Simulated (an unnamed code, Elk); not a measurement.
BaS at several volumes, all electrons

```yaml
crystal:
  lattice:
    - [0.00000, 3.19375, 3.19375]
    - [3.19375, 0.00000, 3.19375]
    - [3.19375, 3.19375, 0.00000]
  atoms:
    - { symbol: Ba, position: [0.00000, 0.00000, 0.00000] }
    - { symbol: S, position: [0.50000, 0.50000, 0.50000] }
```

Atoms are numbered in the order listed.

Conventional cell: a = 6.388 Å, b = 6.388 Å, c = 6.388 Å, α = 90.00°, β = 90.00°, γ = 90.00°. Ba (atom 1) has 6 S at 3.19 Å as nearest neighbours. Around S (atom 2) lie 6 Ba at 3.19 Å.

The cell is COD entry 9008600, as deposited and not checked against the literature; nothing was relaxed.

No spin–orbit coupling, which matters for the heavy atoms here.

The calculation used Elk 11.2.3 with local patches, DFT, PBE, all-electron APW+lo, Dirac cores, scalar-relativistic bands.

Numerical set-up: a Γ-centred 7×7×7 k mesh, Fermi–Dirac smearing of 0.0136 eV, R·Kmax = 8 on the mean sphere radius, lmax = 10, no spin polarisation; local orbitals for empty d or f shells were added to the species files; the unnamed code's LAPW agrees with Elk's plain run of this crystal within 0.15 eV in the gap (where the two part, Elk's levels and gaps are left out).

Sphere radii are held at Ba 2.80, S 2.20 bohr in all runs.

| run | gap on the k mesh (eV) | sphere charge Ba1 (e) | sphere charge S2 (e) |
| --- | --- | --- | --- |
| V/V(cell) = 0.94 | 2.17 | 53.725 | 14.566 |
| V/V(cell) = 0.96 | 2.21 | 53.710 | 14.555 |
| V/V(cell) = 0.98 | 2.24 | 53.697 | 14.545 |
| V/V(cell) = 0.99 | 2.26 | 53.690 | 14.540 |
| V/V(cell) = 1 | 2.27 | 53.684 | 14.535 |
| V/V(cell) = 1.01 | 2.29 | 53.678 | 14.530 |
| V/V(cell) = 1.02 | 2.30 | 53.672 | 14.526 |
| V/V(cell) = 1.04 | 2.32 | 53.661 | 14.517 |
| V/V(cell) = 1.06 | 2.35 | 53.651 | 14.508 |

Wall-clock times with 2 atoms in the input: unnamed code, 15 s, on one thread. The hosts were shared with other jobs. The unnamed code was a development build.
